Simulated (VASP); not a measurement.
# GaAs (P6_3mc) in VASP: notebook

The runs below take GaAs through relaxation of cell and atoms, with PBEsol.

Everything below comes from runs of VASP 6.6.1. Logs are shortened: lines on timing, memory, paths and dates and some standing lists are left out, and cuts for length are marked.

### 1 The crystal as given

Symmetry: P6_3mc, No. 186, hexagonal system. Conventional cell: a = 3.994 Å, b = 3.994 Å, c = 6.586 Å, α = 90.00°, β = 90.00°, γ = 120.00°. Ga (site symmetry 3m) has 4 As at 2.45 to 2.46 Å as nearest neighbours. Around As (site symmetry 3m) lie 4 Ga at 2.45 to 2.46 Å.

Measurements of this composition are mostly on another form, of space group No. 216.

### 2 Relaxation of cell and atoms, PBEsol

Input file INCAR:

```
SYSTEM = GaAs
  PREC = Accurate
  ENCUT = 600
  EDIFF = 1E-6
  ISMEAR = 0
  SIGMA = 0.03
  LREAL = .False.
  LASPH = .True.
  NELM = 80
  ALGO = Normal
  ISIF = 3
  LWAVE = .False.
  LCHARG = .False.
  GGA = PS
  IBRION = 2
  NSW = 90
  EDIFFG = -0.01
  KPAR = 4
```

Input file KPOINTS:

```
regular mesh
0
Gamma
  12 12 5
  0 0 0
```

Input file POSCAR:

```
GaAs
1.0
    3.9935904400      0.0000000000      0.0000000000
   -1.9967952200      3.4585507800      0.0000000000
    0.0000000000      0.0000000000      6.5861091900
Ga As
2 2
Direct
    0.3333333300      0.6666666700      0.9999841000
    0.6666666700      0.3333333300      0.4999841000
    0.3333333300      0.6666666700      0.3740159000
    0.6666666700      0.3333333300      0.8740159000
```

Potentials or basis: VASP PAW PBE potentials, release 64 (Ga_d, As).

Started as:

```bash
cat potpaw_PBE.64/Ga_d/POTCAR potpaw_PBE.64/As/POTCAR > POTCAR
mpirun -np 4 vasp_std > vasp.out
```

OUTCAR:

```text
SYSTEM = GaAs
   PREC = Accurate
   ENCUT = 600
   EDIFF = 1E-6
   ISMEAR = 0
   LREAL = .False.
   LASPH = .True.
   NELM = 80
   ISIF = 3
   GGA = PS
   IBRION = 2
   NSW = 90
   EDIFFG = -0.01

 ion  position               nearest neighbor table
   1  0.333  0.667  1.000-   4 2.45   4 2.45   4 2.45   3 2.46
   2  0.667  0.333  0.500-   3 2.45   3 2.45   3 2.45   4 2.46
   3  0.333  0.667  0.374-   2 2.45   2 2.45   2 2.45   1 2.46
   4  0.667  0.333  0.874-   1 2.45   1 2.45   1 2.45   2 2.46

  LATTYP: Found a hexagonal cell.
 ALAT       =     3.9935904400
 C/A-ratio  =     1.6491699109

  Lattice vectors:

 A1 = (   3.9935904400,   0.0000000000,   0.0000000000)
 A2 = (  -1.9967952200,   3.4585507800,   0.0000000000)
 A3 = (   0.0000000000,   0.0000000000,   6.5861091900)

Analysis of symmetry for initial positions (statically):
=====================================================================
 Subroutine PRICEL returns:
 Original cell was already a primitive cell.

 Routine SETGRP: Setting up the symmetry group for a
 hexagonal supercell.

 Subroutine GETGRP returns: Found 12 space group operations
 (whereof  6 operations were pure point group operations)
 out of a pool of 24 trial point group operations.

The static configuration has the point symmetry C_3v.
 The point group associated with its full space group is C_6v.

Analysis of symmetry for dynamics (positions and initial velocities):
=====================================================================
 Subroutine PRICEL returns:
 Original cell was already a primitive cell.

 Routine SETGRP: Setting up the symmetry group for a
 hexagonal supercell.

 Subroutine GETGRP returns: Found 12 space group operations
 (whereof  6 operations were pure point group operations)
 out of a pool of 24 trial point group operations.

The dynamic configuration has the point symmetry C_3v.
 The point group associated with its full space group is C_6v.

 Subroutine INISYM returns: Found 12 space group operations
 (whereof  6 operations are pure point group operations),
 and found     1 'primitive' translations

----------------------------------------------------------------------------------------

                                     Primitive cell

  volume of cell :      90.9676

  direct lattice vectors                    reciprocal lattice vectors
     3.993590440  0.000000000  0.000000000     0.250401240  0.144569223  0.000000000
    -1.996795220  3.458550780  0.000000000     0.000000000  0.289138447  0.000000000
     0.000000000  0.000000000  6.586109190     0.000000000  0.000000000  0.151834713

  length of vectors
     3.993590440  3.993590446  6.586109190     0.289138447  0.289138447  0.151834713

  position of ions in fractional coordinates (direct lattice)
     0.333333330  0.666666670  0.999984100
     0.666666670  0.333333330  0.499984100
     0.333333330  0.666666670  0.374015900
     0.666666670  0.333333330  0.874015900

  ion indices of the primitive-cell ions
   primitive index   ion index
                 1           1
                 2           2
                 3           3
                 4           4

----------------------------------------------------------------------------------------

 KPOINTS: regular mesh

Automatic generation of k-mesh.
 Grid dimensions read from file:
 generate k-points for:   12   12    5

 Generating k-lattice:

  Cartesian coordinates                     Fractional coordinates (reciprocal lattice)
     0.020866770  0.012047435  0.000000000     0.083333333  0.000000000  0.000000000
     0.000000000  0.024094871  0.000000000     0.000000000  0.083333333  0.000000000
     0.000000000  0.000000000  0.030366943     0.000000000  0.000000000  0.200000000

  Length of vectors
     0.024094871  0.024094871  0.030366943

  Shift w.r.t. Gamma in fractional coordinates (k-lattice)
     0.000000000  0.000000000  0.000000000

 Subroutine IBZKPT returns following result:
 ===========================================

 Found     57 irreducible k-points:

 Following reciprocal coordinates:
            Coordinates               Weight
  0.000000  0.000000  0.000000      1.000000
  0.083333 -0.000000  0.000000      6.000000
  0.166667  0.000000  0.000000      6.000000
  0.250000  0.000000  0.000000      6.000000
  0.333333 -0.000000  0.000000      6.000000
  0.416667  0.000000  0.000000      6.000000
[... 16 lines left out ...]
  0.250000  0.000000  0.200000     12.000000
  0.333333 -0.000000  0.200000     12.000000
 [... further k-points ...]
   k-points           NKPTS =     57   k-points in BZ     NKDIM =     57   number of bands    NBANDS=     22
   number of dos      NEDOS =    301   number of ions     NIONS =      4
   total plane-waves  NPLWV =  55296
   dimension x,y,z NGX =    32 NGY =   32 NGZ =   54
   dimension x,y,z NGXF=    64 NGYF=   64 NGZF=  108
   ions per type =               2   2
   NGX,Y,Z   is equivalent  to a cutoff of  13.32, 13.32, 13.63 a.u.
   NGXF,Y,Z  is equivalent  to a cutoff of  26.64, 26.64, 27.26 a.u.
 SYSTEM =  GaAs
   PREC   = accura    normal or accurate (medium, high low for compatibility)
   ISTART =      0    job   : 0-new  1-cont  2-samecut
   ICHARG =      2    charge: 1-file 2-atom 10-const
   ISPIN  =      1    spin polarized calculation?
   LNONCOLLINEAR =      F non collinear calculations
   LSORBIT =      F    spin-orbit coupling
   LASPH  =      T    aspherical Exc in radial PAW
   ENCUT  =  600.0 eV  44.10 Ry    6.64 a.u.   7.98  7.98 13.15*2*pi/ulx,y,z
   NELM   =     80;   NELMIN=  2; NELMDL= -5     # of ELM steps
   EDIFF  = 0.1E-05   stopping-criterion for ELM
   LREAL  =      F    real-space projection
   EDIFFG = -.1E-01   stopping-criterion for IOM
   NSW    =     90    number of steps for IOM
   IBRION =      2    ionic relax: 0-MD 1-quasi-New 2-CG
   NFREE  =      1    steps in history (QN), initial steepest desc. (CG)
   ISIF   =      3    stress and relaxation
   ISYM   =      2    0-nonsym 1-usesym 2-fastsym
   POTIM  = 0.5000    time-step for ionic-motion
   TEBEG  =    0.0;   TEEND  =   0.0 temperature during run
   PSTRESS=    0.0 pullay stress
   NELECT =      36.0000    total number of electrons
   NUPDOWN=      -1.0000    fix difference up-down
   EMIN   =  10.00;   EMAX   =-10.00  energy-range for DOS
   EFERMI =   0.00;   METHOD = LEGACY
   ISMEAR =     0;   SIGMA  =   0.03  broadening in eV -4-tet -1-fermi 0-gaus
   EFERMI_NEDOS =   21; number of points for ismear=-14 and -15
   IALGO  =     38    algorithm
   IMIX   =      4    mixing-type and parameters
     AMIX     =   0.40;   BMIX     =  1.00
     AMIX_MAG =   1.60;   BMIX_MAG =  1.00
  volume/ion in A,a.u.               =      22.74       153.47
  Fermi-wavevector in a.u.,A,eV,Ry     =   1.201933  2.271323 19.655549  1.444642
  Thomas-Fermi vector in A             =   2.337728
   LORBIT       =      0    0 simple, 1 ext, 2 COOP (PROOUT), +10 PAW based schemes
   GGA     = PS    functional components
   LHFCALC =     F    Hartree Fock is set to
   AEXX    =    0.0000 exact exchange contribution
   IVDW    =     0    specifies the selected vdW correction
   LEPSILON=     F    determine dielectric tensor
   LRPA    =     F    only Hartree local field effects (RPA)
 conjugate gradient relaxation of ions
 non-spin polarized calculation
 Gauss-broadening in eV      SIGMA  =   0.03
  energy-cutoff  :      600.00
  volume of cell :       90.97
 maximum number of plane-waves:      3060
 NGX is ok and might be reduce to    32
   NGX = 15   NGY = 15   NGZ = 27

--------------------------------------- Ionic step        1  -------------------------------------------

 number of electron      35.9999993 magnetization

 Free energy of the ion-electron system (eV)
  ---------------------------------------------------
  ext. energy  EPLUGINS =         0.00000000
  ---------------------------------------------------
  free energy    TOTEN  =       -18.14105118 eV

  energy without entropy =      -18.14105118  energy(sigma->0) =      -18.14105118

------------------------ aborting loop because EDIFF is reached ----------------------------------------

  FORCE on cell =-STRESS in cart. coord.  units (eV):
  Direction    XX          YY          ZZ          XY          YZ          ZX
  --------------------------------------------------------------------------------------
  -------------------------------------------------------------------------------------
  Total       -0.0865880     -0.0865880     -0.1231523      0.0000000      0.0000000      0.0000000
  in kB       -1.5250421     -1.5250421     -2.1690345      0.0000000      0.0000000      0.0000000
  external PRESSURE =      -1.7397063 kB  Pullay stress =       0.0000000 kB

 VOLUME and BASIS-vectors are now :
 -----------------------------------------------------------------------------
  energy-cutoff  :      600.00
  volume of cell :       90.97
      direct lattice vectors                 reciprocal lattice vectors
     3.993590440  0.000000000  0.000000000     0.250401240  0.144569223  0.000000000
    -1.996795220  3.458550780  0.000000000     0.000000000  0.289138447  0.000000000
     0.000000000  0.000000000  6.586109190     0.000000000  0.000000000  0.151834713
[... 77 lines left out ...]
 POSITION                                       TOTAL-FORCE (eV/Angst)
 -----------------------------------------------------------------------------------
     -0.00000      2.30412      0.00008         0.000000      0.000000      0.002074
      1.99542      1.15206      3.28992        -0.000000      0.000000      0.002074
     -0.00000      2.30412      2.46071         0.000000      0.000000     -0.002074
      1.99542      1.15206      5.75055         0.000000      0.000000     -0.002074
 -----------------------------------------------------------------------------------
    total drift:                               -0.000009      0.000005      0.004780

  FREE ENERGIE OF THE ION-ELECTRON SYSTEM (eV)
  ---------------------------------------------------
  free  energy   TOTEN  =       -18.1411679146 eV

  energy  without entropy=      -18.1411679146  energy(sigma->0) =      -18.14116791

--------------------------------------- Ionic step        4  -------------------------------------------

 number of electron      35.9999994 magnetization

 Free energy of the ion-electron system (eV)
  ---------------------------------------------------
  ext. energy  EPLUGINS =         0.00000000
  ---------------------------------------------------
  free energy    TOTEN  =       -18.14116436 eV

  energy without entropy =      -18.14116436  energy(sigma->0) =      -18.14116436

 E-fermi :   4.0181     XC(G=0):  -9.7494

 val. band max:        3.8663089077   @ k =   0.0000   0.0000   0.0000
 cond. band min:       4.2976851492   @ k =   0.0000   0.0000   0.0000
 fundamental gap:      0.4313762415
 Fermi energy:         4.0180951546

 k-point     1 :       0.0000    0.0000    0.0000
  band No.  band energies     occupation
      1     -11.0856      2.00000
      2     -11.0057      2.00000
      3     -11.0026      2.00000
      4     -11.0026      2.00000
      5     -10.9901      2.00000
      6     -10.9901      2.00000
[... 14 lines left out ...]
     21       7.3002      0.00000
     22       7.3002      0.00000
[... 552 lines left out ...]
  band No.  band energies     occupation
      1     -11.1049      2.00000
      2     -11.0720      2.00000
      3     -10.9884      2.00000
      4     -10.9857      2.00000
      5     -10.9701      2.00000
      6     -10.9700      2.00000
[... 14 lines left out ...]
     21       7.4033      0.00000
     22       8.7675      0.00000

 [... further k-points ...]

------------------------ aborting loop because EDIFF is reached ----------------------------------------

  FORCE on cell =-STRESS in cart. coord.  units (eV):
  Direction    XX          YY          ZZ          XY          YZ          ZX
  --------------------------------------------------------------------------------------
  -------------------------------------------------------------------------------------
  Total        0.0335216      0.0335216      0.0391323      0.0000000      0.0000000      0.0000000
  in kB        0.5920612      0.5920612      0.6911597      0.0000000      0.0000000      0.0000000
  external PRESSURE =       0.6250940 kB  Pullay stress =       0.0000000 kB

 VOLUME and BASIS-vectors are now :
 -----------------------------------------------------------------------------
  energy-cutoff  :      600.00
  volume of cell :       90.71
      direct lattice vectors                 reciprocal lattice vectors
     3.990317874  0.000000000  0.000000000     0.250606601  0.144687788  0.000000000
    -1.995158937  3.455716655  0.000000000     0.000000000  0.289375577  0.000000000
    -0.000000000  0.000000000  6.578433129     0.000000000  0.000000000  0.152011882

 POSITION                                       TOTAL-FORCE (eV/Angst)
 -----------------------------------------------------------------------------------
     -0.00000      2.30381      0.00012        -0.000000      0.000000     -0.000735
      1.99516      1.15191      3.28934         0.000000     -0.000000     -0.000735
     -0.00000      2.30381      2.46021         0.000000     -0.000000      0.000735
      1.99516      1.15191      5.74943        -0.000000     -0.000000      0.000735
 -----------------------------------------------------------------------------------
    total drift:                               -0.000009      0.000005     -0.002648

  FREE ENERGIE OF THE ION-ELECTRON SYSTEM (eV)
  ---------------------------------------------------
  free  energy   TOTEN  =       -18.1411643626 eV

  energy  without entropy=      -18.1411643626  energy(sigma->0) =      -18.14116436

 reached required accuracy - stopping structural energy minimisation
```

Run time: 73 s. Hardware: 4 MPI ranks of Intel Xeon Platinum 8259CL at 2.50GHz (Skylake/Cascade Lake), shared host; peak memory 0.32 GiB.

What came out:

```
Free energy                            : -18.1412 eV
Relaxed volume                         : 22.68 Å³/atom
Relaxed cell                           : a = 3.990 Å, b = 3.990 Å, c = 6.578 Å, α = 90.00°, β = 90.00°, γ = 120.00°
Space group after relaxing (to 0.05 Å) : P6_3mc (No. 186)
Energy gained by relaxing              : 0.0 meV/atom
Ionic steps                            : 4
Pressure after relaxing                : 0.1 GPa
Band gap on the k mesh                 : 0.43 eV, direct
```

The path:
| step | energy change (eV) | largest force (eV/Å) | pressure (GPa) | volume (Å³) |
| --- | --- | --- | --- | --- |
| 1 | 0.0000 | 0.0060 | -0.17 | 90.97 |
| 2 | -0.0001 | 0.0022 | 0.13 | 90.64 |
| 3 | -0.0001 | 0.0021 | -0.08 | 90.75 |
| 4 | -0.0001 | 0.0007 | 0.06 | 90.71 |

Final structure:
```cif
data_structure
_symmetry_space_group_name_H-M 'P 1'
_symmetry_Int_Tables_number 1
_cell_length_a 3.9903
_cell_length_b 3.9903
_cell_length_c 6.5784
_cell_angle_alpha 90.000
_cell_angle_beta 90.000
_cell_angle_gamma 120.000
_cell_volume 90.71
loop_
_atom_site_label
_atom_site_type_symbol
_atom_site_fract_x
_atom_site_fract_y
_atom_site_fract_z
_atom_site_occupancy
Ga1 Ga 0.33333 0.66667 0.00002 1
Ga2 Ga 0.66667 0.33333 0.50002 1
As1 As 0.33333 0.66667 0.37398 1
As2 As 0.66667 0.33333 0.87398 1
```

Levels at points of the mesh, in eV from the valence-band top:
```tsv
k point	band 15	band 16	band 17	band 18	band 19	band 20	band 21	band 22
(0.00, 0.00, 0.00)	-1.26	-0.19	0.00	0.00	0.43	0.64	3.43	3.43
(0.50, 0.00, 0.00)	-4.17	-2.75	-2.47	-1.23	1.22	2.24	3.70	4.50
```

Caveat: the PAW data sets were made with another functional, which shifts forces and pressure a little; an odd mesh through Γ misses points on the zone boundary, where band edges often lie.

### 3 Relaxation of cell and atoms, PBEsol

This run uses another cell than the first one, of 22.68 Å³/atom, 0.997 times its volume.

INCAR: that of step 2 with these lines changed.

```diff
@@ -3,3 +3,3 @@
   ENCUT = 600
-  EDIFF = 1E-6
+  EDIFF = 1E-7
   ISMEAR = 0
@@ -16,3 +16,3 @@
   NSW = 90
-  EDIFFG = -0.01
+  EDIFFG = -0.005
   KPAR = 4
```

KPOINTS is that of step 2.

Input file POSCAR:

```
GaAs                                    
1.0
    3.9903178739      0.0000000000      0.0000000000
   -1.9951589370      3.4557166546      0.0000000000
   -0.0000000000      0.0000000000      6.5784331285
  Ga              As            
     2     2
Direct
     0.3333333300000021    0.6666666699999979    0.0000184697504573
     0.6666666699999979    0.3333333300000021    0.5000184697504574
     0.3333333300000021    0.6666666699999979    0.3739815302495450
     0.6666666699999979    0.3333333300000021    0.8739815302495449
```

Potentials or basis: VASP PAW PBE potentials, release 64 (Ga_d, As).

Started as:

```bash
cat potpaw_PBE.64/Ga_d/POTCAR potpaw_PBE.64/As/POTCAR > POTCAR
mpirun -np 4 vasp_std > vasp.out
```

Wall time 38 s (4 MPI ranks of Intel Xeon Platinum 8259CL at 2.50GHz (Skylake/Cascade Lake), shared host); peak memory 0.31 GiB.

Results (log left out):

| Property | Result |
| --- | --- |
| Free energy | -18.1411 eV |
| Pressure after relaxing | 0.0 GPa |
| Band gap on the k mesh | 0.43 eV, direct |

Final structure:
```cif
data_structure
_symmetry_space_group_name_H-M 'P 1'
_symmetry_Int_Tables_number 1
_cell_length_a 3.9903
_cell_length_b 3.9903
_cell_length_c 6.5784
_cell_angle_alpha 90.000
_cell_angle_beta 90.000
_cell_angle_gamma 120.000
_cell_volume 90.71
loop_
_atom_site_label
_atom_site_type_symbol
_atom_site_fract_x
_atom_site_fract_y
_atom_site_fract_z
_atom_site_occupancy
Ga1 Ga 0.33333 0.66667 0.00002 1
Ga2 Ga 0.66667 0.33333 0.50002 1
As1 As 0.33333 0.66667 0.37398 1
As2 As 0.66667 0.33333 0.87398 1
```

Levels at points of the mesh, in eV from the valence-band top:
```csv
k point,band 16,band 17,band 18,band 19,band 20,band 21
"(0.00, 0.00, 0.00)",-0.19,0.00,0.00,0.43,0.64,3.43
"(0.50, 0.00, 0.00)",-2.75,-2.47,-1.23,1.22,2.24,3.70
```

Caveat: the relaxation stopped at its first step, so nothing moved; the PAW data sets were made with another functional, which shifts forces and pressure a little; an odd mesh through Γ misses points on the zone boundary, where band edges often lie.
